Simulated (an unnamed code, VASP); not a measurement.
BP: VASP beside the unnamed code

The input INCAR:

```
SYSTEM = BP
PREC = Accurate
ENCUT = 520
EDIFF = 1E-6
ISMEAR = 0
SIGMA = 0.05
LREAL = .False.
LASPH = .True.
NELM = 100
ALGO = Normal
ISIF = 2
LWAVE = .False.
LCHARG = .False.
GGA = PE
NBANDS = 16
```

KPOINTS

```
Automatic mesh
0
Gamma
  12 12 6
  0 0 0
```

File POSCAR:

```
BP
1.0
    3.1883156361      0.0000000000      0.0000000000
   -1.5941578181      2.7611623362      0.0000000000
    0.0000000000      0.0000000000      5.2900735300
B P
2 2
Direct
    0.6666666667      0.3333333333      0.5004073400
    0.3333333333      0.6666666667      0.0004073400
    0.6666666667      0.3333333333      0.8037051765
    0.3333333333      0.6666666667      0.3037051765
```

Input for the unnamed code:

```yaml
crystal:
  lattice:
    - [3.1883156361, 0.0, 0.0]
    - [-1.5941578181, 2.7611623362, 0.0]
    - [0.0, 0.0, 5.29007353]
  atoms:
    - { symbol: B, position: [0.6666666667, 0.3333333333, 0.50040734] }
    - { symbol: B, position: [0.3333333333, 0.6666666667, 0.00040734] }
    - { symbol: P, position: [0.6666666667, 0.3333333333, 0.8037051765] }
    - { symbol: P, position: [0.3333333333, 0.6666666667, 0.3037051765] }
basis:
  ecutwfc: 420
kpoints:
  mp_grid: { grid: [12, 12, 6] }
hamiltonian:
  xc: pbe
scf:
  occupations: { method: gaussian, width: 0.05 }
output:
  forces: true
  stress: true
  eigenvalues: true
```

Change from the starting cell: all P atoms moved -0.375 Å, as atom 3 along Cartesian [0 0 1].

Alike in both runs: task single point; functional PBE; k mesh 12 × 12 × 6; occupations gaussian, width 0.05 eV; no spin polarisation.

```csv
,VASP,unnamed code
version,VASP 6.6.1,unnamed code
potentials or method,"VASP PAW PBE potentials, release 64 (B, P)","scalar-relativistic, plane waves, PAW"
plane-wave cutoff (eV),520,420
valence electrons in the cell,16,16
```

```tsv
	VASP	unnamed code	unnamed code less VASP
gap on the k mesh at the Fermi level (eV)	none	none	-
pressure (GPa)	18.6	18.9	+0.33
largest component of the traceless stress (GPa)	49.93	50.19	+0.260
rms of the force components (eV/Å)	6.610	6.634	+0.0242
```

Atom by atom the forces differ by 0.024 eV/Å (rms over components). A gap of «none» marks a metal or a gap that the smearing closes.

Caveats: so large a pressure means that the cell lies far from this level's equilibrium, or that cutoff or potentials fall short (VASP); forces of over 1 eV/Å show positions far from the minimum, so gaps and moduli don't describe the material at rest.
